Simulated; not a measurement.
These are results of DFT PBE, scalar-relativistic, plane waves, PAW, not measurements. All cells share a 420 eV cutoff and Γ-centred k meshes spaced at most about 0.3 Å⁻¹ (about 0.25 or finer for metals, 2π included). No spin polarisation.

Temperature and zero-point effects are left out.

Compare these two cells of NbB2, each relaxed at this level.

1.

```
Nb B
1.0
     3.01953    0.00000    0.00000
    -1.50976    2.61499    0.00000
     0.00000    0.00000    7.69470
Nb B
2 4
Direct
  0.00000 0.00000 0.00000
  0.66667 0.33333 0.50000
  0.00000 0.00000 0.29086
  0.00000 0.00000 0.70914
  0.33333 0.66667 0.74863
  0.33333 0.66667 0.25137
```

2.

```
Nb B
1.0
     3.10814    0.00000    0.00000
    -1.55407    2.69173    0.00000
     0.00000    0.00000    3.32896
Nb B
1 2
Direct
  0.00000 0.00000 0.00000
  0.33333 0.66667 0.50000
  0.66667 0.33333 0.50000
```

Question: Which would you expect to be lower, and how large is the difference?

Answer: Cell 2 is lower, by 0.38 eV/atom. Cell 1 has space group P-6m2 (No. 187), 10.1 Å³/atom and no gap on its mesh; cell 2 has the AlB2 type, space group P6/mmm (No. 191), 9.3 Å³/atom and no gap. Counting B atoms around Nb (those within 1.25 times the shortest such distance or 1.15 times the sum of covalent radii; a plus sign parts nearer from farther groups; a slash parts the counts of unlike sites), cell 1 has Nb 2+6/6+6 and cell 2 has Nb 12. Cell 1 and cell 2 both hold B–B nets. The denser one is the lower, and pressure would at first widen the difference. Origin: cell 1, invented; cell 2, reached from a cell as deposited in COD, among other starts. Shaken at random and relaxed again, cell 2 came back. Checks on cell 2: no imaginary mode at Γ (other wave vectors untested).

Cells without such a test can be saddle points.
